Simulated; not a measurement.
# YAs: response to a displaced atom

Aim: deform YAs (atom 1 (Y) moved by (0.120, 0.000, 0.000) Å) and compute stress, forces and field gradients with LAPW, PAW and all-electron datasets made for the crystal.

Program: an electronic-structure code. Level of theory: DFT PBE, scalar-relativistic. These are calculated values, not measurements.

## Step 1: The system as given

The structure is cubic, space group Fm-3m (No. 225). Conventional cell: a = 5.786 Å, b = 5.786 Å, c = 5.786 Å, α = 90.00°, β = 90.00°, γ = 90.00°. Around Y (site symmetry m-3m) lie 6 As at 2.89 Å. As (site symmetry m-3m) has 6 Y at 2.89 Å in its first shell of neighbours.

As a file:

```xyz
2
Lattice="0.0000 2.8930 2.8930 2.8930 0.0000 2.8930 2.8930 2.8930 0.0000" Properties=species:S:1:pos:R:3 pbc="T T T"
Y     0.0000    0.0000    0.0000
As    2.8930    2.8930    2.8930
```

Atoms are numbered in the order of the input: Y1, As2.

## Step 2: After the deformation

Space group Fm-3m before, I4mm after.

## Step 3: All-electron LAPW

input.yaml

```yaml
crystal:
  lattice:
    - [0.0, 2.893, 2.893]
    - [2.893, 0.0, 2.893]
    - [2.893, 2.893, 0.0]
  atoms:
    - { symbol: "Y", position: [-0.0207397166, 0.0207397166, 0.0207397166] }
    - { symbol: As, position: [0.5, 0.5, 0.5] }
kpoints:
  mp_grid: { grid: [12, 12, 12] }
scf:
  occupations: { method: fermi_dirac, width: 0.05 }
hamiltonian:
  xc: pbe
  pseudopotentials: { kind: all_electron, lapw: { basis_error: 0.00025 } }
output:
  forces: true
  stress: true
  eigenvalues: true
```

Launch:

```console
$ dft run input.yaml --threads 1 --pin off --max-ram 2048MiB --backend cpu --events-out ev --progress --plain --runs-dir out
```

Output (excerpt; [...] marks lines left out):

```text
LAPW: plane waves up to 8.165 Å⁻¹, error target 2.5e-4 eV per atom; small_component_spin mean_spin; As in spheres of 1.401 Å, 23 of its electrons in bands, Dirac shells []; Y in spheres of 1.372 Å, 29 of its electrons in bands, Dirac shells []
[...]
Pseudopotentials: kind: all_electron
Pseudopotential: Y, LAPW, valence charge 29, Koelling and Harmon's equation, gaussian nucleus
Pseudopotential: As, LAPW, valence charge 23, Koelling and Harmon's equation, gaussian nucleus
Functional definition: PBE
[...]
Crystal: 2 atoms, lattice volume = 48.426 Å³
Basis set: ecut = 254.02456392687185 eV, 459 PW (Γ), exchange–correlation at level 2
Bands: 32, of which v1, the nominal top of the filled ones, is band 26 counted from 1 (25 counted from 0)
Symmetry: 8 space group operations
Space group: I4mm (ITA 107), of the structure as read, at distance tolerance 3.6e-5 Å
k-points: 163 of 1728 (time reversal used)
[...]
SCF iter   1: F=—  HF=-153646.611708 eV  |F-HF|=—  |Δ(HF+E_count)|=         —  Δρ=3.16e-2  dr2=1.02e0  ethr=1.96e-3  ⟨swp⟩=2.0  Hψ=31958  notcnv=0
[...]
the basis was enlarged: its passes take 294.2 KiB over the memory plan, 1 of 1 planned eigensolver slots
[...]
SCF iter   9: F=-153646.342741 eV  HF=-153646.342741 eV  |F-HF|=1.18e-8  |Δ(HF+E_count)|=   4.36e-7  Δρ=5.86e-6  dr2=1.95e-8  ethr=3.63e-10  ⟨swp⟩=3.0  Hψ=16585  notcnv=0
[...]
SCF converged after 9 iterations
Free energy (F): -153646.342741 eV
[...]
E sigma→0 (E₀):  -153646.341784 eV
Entropy (-TS):   -0.001914 eV (-0.957 meV/atom)
Fermi energy:    12.052110 eV
[...]
--- Forces (eV/Å), atoms counted from 1 ---
  atom   1  Y     -0.62796981    -0.00000000     0.00000000
  atom   2  As     0.62799478     0.00000000     0.00000000
[...]
--- Stress (GPa, compression-positive) ---
        3.002945       0.000000       0.000000
        0.000000       1.539707       0.000000
        0.000000       0.000000       1.539707
  P = ⅓ Tr σ = 2.0275 GPa (20.275 kbar)
--- Band table (eV; the first three rows and the last of 163) ---
[...]
```

It took 1.9 min on 1 thread of Arm Neoverse V1, shared host; peak memory 0.62 GiB.

Read from it: pressure 2.03 GPa; no gap; largest force 0.628 eV/Å.

## Step 4: Frozen-core PAW

input.yaml: that of step 3 with these lines changed.

```diff
@@ -14,3 +14,3 @@
   xc: pbe
-  pseudopotentials: { kind: all_electron, lapw: { basis_error: 0.00025 } }
+  pseudopotentials: { kind: paw }
 output:
@@ -19 +19,6 @@
   eigenvalues: true
+  efg: { contact_densities: true }
+  write_density: true
+  write_potential: true
+  elf: true
+  volumetric_format: npy
```

Launch:

```console
$ dft run input.yaml --threads 1 --pin off --max-ram 2048MiB --backend cpu --events-out ev --progress --plain --runs-dir out
```

Output (excerpt; [...] marks lines left out):

```text
Y: output.efg is read without spin–orbit coupling, which moves field gradients at and beside such atoms by some per cent and up to a factor of two; PAW files take it under magnetization.noncollinear and magnetization.spin_orbit
[...]
Pseudopotentials: kind: paw
Pseudopotential: Y, paw, valence charge 11, recommended cutoff 420 eV (normal)
Pseudopotential: As, paw, valence charge 15, recommended cutoff 420 eV (normal)
[... 1 set-up line as earlier in the session ...]
[...]
Crystal: 2 atoms, lattice volume = 48.426 Å³
Basis set: ecut = 420 eV, 941 PW (Γ), exchange–correlation on 60×60×60 points (8 copies of the dense FFT grid, shifted against one another)
Bands: 17, of which v1, the nominal top of the filled ones, is band 13 counted from 1 (12 counted from 0)
[... 2 set-up lines as earlier in the session ...]
[...]
  atom   1  Y     -0.62801354    -0.00000000     0.00000000
  atom   2  As     0.62800274    -0.00000000     0.00000000
[...]
--- Stress (GPa, compression-positive) ---
        3.003388       0.000000       0.000000
        0.000000       1.539484       0.000000
        0.000000       0.000000       1.539484
  P = ⅓ Tr σ = 2.0275 GPa (20.275 kbar)
--- PAW observables at the nuclei: V_zz in 10²¹ V/m², potentials from the cell's mean, atoms counted from 1 ---
  atom   1  Y  V_zz =    -0.408017   η = 0.0000   by run symmetry: allowed
            electrostatic potential = -5715.833305 V   contact ρ = 443889.479692 e/Å³
  atom   2  As V_zz =    -0.523213   η = 0.0000   by run symmetry: allowed
            electrostatic potential = -4517.969068 V   contact ρ = 235489.195618 e/Å³
--- Band table (eV; the first three rows and the last of 163) ---
  k-point 0: bands = ["-31.6265", "-23.6772", "-23.6768", "-23.6622", "-23.6620", "-23.6620", "-11.5799", "-11.5749", "-11.5749", "-0.2613", "11.0738", "11.0738", "11.0795", "12.1379", "12.2974", "12.2974", "12.9016"]
[...]
```

It took 19 s on 1 thread of Arm Neoverse V1, shared host; peak memory 0.47 GiB.

Result: pressure 2.03 GPa; no gap; largest force 0.628 eV/Å; Vzz Y1 -0.41 (η = 0.00), As2 -0.52 (η = 0.00) (10²¹ V/m²).

The fields are shown in the conventional cell of this run's space group, carried over from its grid by interpolation.

Density in a lattice plane of the grid's cell (edges 4.09 and 5.79 Å, at 0.000 of the third edge), which holds Y and As.

Ten even steps from '0' (0.05 e/Å³) to '9' (29.53 e/Å³):
```
1100000000000001
0000000000000000
0000000000000000
0000000000000000
0000000000000000
0000000000000000
0000000000000000
1000000000000000
6410000000000014
9720000000000027
6410000000000014
1000000000000000
0000000000000000
0000000000000000
0000000000000000
0000000000000000
0000000000000000
1100000000000001
1100000000000001
1110000000000011
```
Columns run along the first of these edges and rows up along the second, over one cell in 16 and 20 even steps from the bottom left corner. Atoms in the plane (fractional): Y at (0.00, 0.02), As at (0.00, 0.50).

ELF in the same plane.

Ten even steps from '0' (0.04) to '9' (0.87):
```
8997200111002799
9984000111000489
6530000010000035
1100000000000001
4443321000123344
8887642101246788
7778763111367877
5577875212578775
1257875212578752
2147786313687741
1257875212578752
5677875212578776
7778763111367877
7777642101246777
3322211000112223
4310000000000013
9863000010000368
9997200111002799
5799400111004997
4799400111004997
```
Columns run along the first of these edges and rows up along the second, over one cell in 16 and 20 even steps from the bottom left corner. Atoms in the plane (fractional): Y at (0.00, 0.02), As at (0.00, 0.50).

Both are smooth fields of the valence electrons: close to the nuclei they are not physical.

Outside the cores ELF peaks at 0.73 beside As, off the lines to its neighbours, 1.2 Å from As; 0.72 on the As–Y line, 1.2 Å from As.

## Step 5: Datasets made for this crystal

input.yaml: that of step 4 with these lines changed.

```diff
@@ -14,3 +14,3 @@
   xc: pbe
-  pseudopotentials: { kind: paw }
+  pseudopotentials: { kind: all_electron, datasets: crystal }
 output:
@@ -20,5 +20 @@
   efg: { contact_densities: true }
-  write_density: true
-  write_potential: true
-  elf: true
-  volumetric_format: npy
```

Launch:

```console
$ dft run input.yaml --threads 1 --pin off --max-ram 2048MiB --backend cpu --events-out ev --progress --plain --runs-dir out
```

Output (excerpt; [...] marks lines left out):

```text
[...]
Y: output.efg is read without spin–orbit coupling, which moves field gradients at and beside such atoms by some per cent and up to a factor of two; PAW files take it under magnetization.noncollinear and magnetization.spin_orbit
[...]
[... 1 set-up line as earlier in the session ...]
Pseudopotential: Y, paw, valence charge 11, recommended cutoff 300 eV (normal), Koelling and Harmon's equation, gaussian nucleus
Pseudopotential: As, paw, valence charge 15, recommended cutoff 300 eV (normal), Koelling and Harmon's equation, gaussian nucleus
[... 1 set-up line as earlier in the session ...]
[...]
Crystal: 2 atoms, lattice volume = 48.426 Å³
Basis set: ecut = 300 eV, 537 PW (Γ), exchange–correlation on 48×48×48 points (8 copies of the dense FFT grid, shifted against one another)
Bands: 17, of which v1, the nominal top of the filled ones, is band 13 counted from 1 (12 counted from 0)
[... 1 set-up line as earlier in the session ...]
[...]
--- Forces (eV/Å), atoms counted from 1 ---
  atom   1  Y     -0.62791044    -0.00000000     0.00000000
  atom   2  As     0.62790638     0.00000000     0.00000000
[...]
--- Stress (GPa, compression-positive) ---
        3.003124       0.000000       0.000000
        0.000000       1.540250       0.000000
        0.000000       0.000000       1.540250
  P = ⅓ Tr σ = 2.0279 GPa (20.279 kbar)
--- PAW observables at the nuclei: V_zz in 10²¹ V/m², potentials from the cell's mean, atoms counted from 1 ---
  atom   1  Y  V_zz =    -0.399074   η = 0.0000   by run symmetry: allowed
            electrostatic potential = -5715.801190 V   contact ρ = 443958.440719 e/Å³
  atom   2  As V_zz =    -0.522219   η = 0.0000   by run symmetry: allowed
            electrostatic potential = -4517.897922 V   contact ρ = 235560.541150 e/Å³
--- Band table (eV; the first three rows and the last of 163) ---
  k-point 0: bands = ["-30.3483", "-22.4084", "-22.4079", "-22.3934", "-22.3933", "-22.3933", "-10.3016", "-10.2966", "-10.2966", "1.0175", "12.3522", "12.3522", "12.3577", "13.4161", "13.5756"]
[...]
```

It took 56 s on 1 thread of Arm Neoverse V1, shared host; peak memory 0.78 GiB.

In short: pressure 2.03 GPa; no gap; largest force 0.628 eV/Å; Vzz Y1 -0.40 (η = 0.00), As2 -0.52 (η = 0.00) (10²¹ V/m²).

## Step 6: Stress and forces compared

Stress (GPa, compression positive):

```
          method    xx    yy    zz    yz    xz    xy
            LAPW  3.00  1.54  1.54  0.00  0.00  0.00
             PAW  3.00  1.54  1.54  0.00  0.00  0.00
crystal datasets  3.00  1.54  1.54  0.00  0.00  0.00
```

Forces (eV/Å):

```
atom  LAPW x  LAPW y  LAPW z   PAW x  PAW y  PAW z  crystal datasets x  crystal datasets y  crystal datasets z
  Y1  -0.628   0.000   0.000  -0.628  0.000  0.000              -0.628               0.000               0.000
 As2   0.628   0.000   0.000   0.628  0.000  0.000               0.628               0.000               0.000
```

```
          method  pressure (GPa)  largest force (eV/Å)  Vzz Y1 (10²¹ V/m²)  Vzz As2 (10²¹ V/m²)  SCF cycles, by the record's count     time
            LAPW            2.03                 0.628                   –                    –                                  9  1.9 min
             PAW            2.03                 0.628               -0.41                -0.52                                  6     19 s
crystal datasets            2.03                 0.628               -0.40                -0.52                                 13     56 s
```

## Step 7: What came out

| quantity | value |
| --- | --- |
| pressure | LAPW 2.03, PAW 2.03, crystal datasets 2.03 GPa |
| largest shear or deviatoric stress (LAPW) | 0.98 GPa |
| force on Y1 along the move | -0.628 eV/Å |

The force on Y1 points against the move, a stiffness of 5.23 eV/Å² with all periodic images moving together. No run of the undeformed cell stands beside it, so pressure and stress hold what the given cell had before the change, as far as its symmetry allows. PAW: stress within 0.01 GPa of LAPW, forces within 1 meV/Å. Crystal datasets: stress within 0.01 GPa of LAPW, forces within 1 meV/Å.
